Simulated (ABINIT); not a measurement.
Write the native input for ABINIT 10.8.3 (patched build) that does the following.

* Task: band structure
* Functional: r2SCAN
* Potentials or basis: JTH PAW PBE v2.0
* Cutoff: 707 eV
* k mesh: 7 × 7 × 4
* Occupations: fermi-dirac, width 0.05 eV
* Spin: no spin polarisation
* Fine-grid cutoff: 1306.15 eV

Cd2SeS:

```
CELL_PARAMETERS angstrom
4.29765 0.00000 0.00000
-2.14883 3.72188 0.00000
0.00000 0.00000 7.00787
ATOMIC_POSITIONS crystal
Cd 0.33333 0.66667 0.00964
Cd 0.00000 0.00000 0.49023
Se 0.33333 0.66667 0.62575
S 0.00000 0.00000 0.12238
```

The cell comes from a database or a generator and needn't be the stable form of this composition.

One way to write it, as run:

run.abi

```
ndtset 2

pp_dirpath "./"
pseudos "Cd.GGA_PBE-JTH.xml, Se.GGA_PBE-JTH.xml, S.GGA_PBE-JTH.xml"

acell 8.121386029 8.1213860292 13.2429606863
rprim
     1.0000000000     0.0000000000     0.0000000000
    -0.5000000000     0.8660254038     0.0000000000
     0.0000000000     0.0000000000     1.0000000000
ntypat 3
znucl 48 34 16
natom 4
typat 1 1 2 3
xred
     0.3333333333     0.6666666667     0.0096440000
     0.0000000000     0.0000000000     0.4902270000
     0.3333333333     0.6666666667     0.6257460000
     0.0000000000     0.0000000000     0.1223820000

ecut 26.0
pawecutdg 48.0

ixc -497498
usekden 1
pawxcdev 0

occopt 3
tsmear 0.00183747

nstep 100

iomode 3
prtwf 0
prteig 0
prtebands 0
enunit 1
prtden1 1
prtkden1 1
prtvha1 1
prtvclmb1 1
prtpot1 1

kptopt1 1
ngkpt1 7 7 4
nshiftk1 1
shiftk1 0.0 0.0 0.0
nband1 22
tolvrs1 1.0e-7

iscf2 -2
getden2 1
getkden2 1
nband2 28
nbdbuf2 4
tolwfr2 1.0e-11
kptopt2 -7
ndivsm2 6
prteig2 1
kptbounds2
     0.0000000000     0.0000000000     0.0000000000
     0.5000000000     0.0000000000     0.0000000000
     0.3333333333     0.3333333333     0.0000000000
     0.0000000000     0.0000000000     0.0000000000
     0.0000000000     0.0000000000     0.5000000000
     0.5000000000     0.0000000000     0.5000000000
     0.3333333333     0.3333333333     0.5000000000
     0.0000000000     0.0000000000     0.5000000000
```

Potentials or basis: JTH PAW PBE v2.0.

Launch:

```bash
$ abinit run.abi > log 2>&1
```

It gave:

```yaml
Pressure: -1.9 GPa
Largest_force: 0.017 eV/Å
Band_gap_on_the_k_mesh: 1.12 eV, direct
Band_gap_along_the_path: 1.12 eV, direct
Valence_electrons_inside_the_program's_atomic_spheres: Cd 10.37, 10.41; Se 3.98; S 3.55
```

Caveat: the PAW data sets were made with another functional, which shifts forces and pressure a little.

Wall time 43 min on 1 thread of Arm Neoverse V2, with other jobs on the host, peak memory 0.35 GiB.
